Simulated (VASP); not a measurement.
CsIO3:

```
Cs I O
1.0
     4.66200    0.00000    0.00000
     0.00000    4.66200    0.00000
     0.00000    0.00000    4.66200
Cs I O
1 1 3
Direct
  0.00000 0.00000 0.00000
  0.50000 0.50000 0.50000
  0.00000 0.50000 0.00000
  0.50000 0.00000 0.00000
  0.00000 0.00000 0.50000
```

- Program: VASP 6.6.1
- Task: single point
- Functional: PBE
- Potentials or basis: VASP PAW PBE potentials, release 64 (Cs_sv, I, O)
- Cutoff: 520 eV
- k mesh: 6 × 6 × 6
- Occupations: fermi-dirac, width 0.05 eV
- Spin: no spin polarisation

On this cell: pressure -1.4 GPa; largest force zero by symmetry; band gap on the k mesh none (metal or under the smearing width).

The same run follows on a disturbed copy (atoms moved at random, drawn with an rms of 0.05 Å):

```xyz
5
Lattice="4.6620 0.0000 0.0000 0.0000 4.6620 0.0000 0.0000 0.0000 4.6620" Properties=species:S:1:pos:R:3 pbc="T T T"
Cs   -0.0551   -0.0433    0.0010
I     2.3017    2.3529    2.3158
O    -0.0645    2.3370    0.0634
O     2.3459   -0.0114   -0.0314
O     0.0214    0.0107    2.3193
```

**Question.** What does the disturbed cell give?

**Answer.** The energy (extrapolated to zero smearing) moves by +7.3 meV/atom; pressure -1.3 GPa; largest force 0.791 eV/Å; band gap on the k mesh none (metal or under the smearing width).

Forces on the atoms (eV/Å):
```
Cs   0.615  0.491 -0.085
I   -0.018 -0.018 -0.028
O    0.032 -0.390 -0.038
O   -0.621 -0.035  0.003
O   -0.008 -0.048  0.147
```

Stress tensor (GPa, compression positive):
```
-1.21 -0.01  0.10
-0.01 -1.30 -0.05
 0.10 -0.05 -1.33
```

Cost: of two timed runs behind this (PBE single point; inputs of 5 atoms), the shorter took 98 s of wall time and the longer 9.3 min, on one MPI rank of Intel Xeon Platinum 8375C (Ice Lake). Launch command: `mpirun -np 1 vasp_std > vasp.out`. The hosts were shared with other jobs.
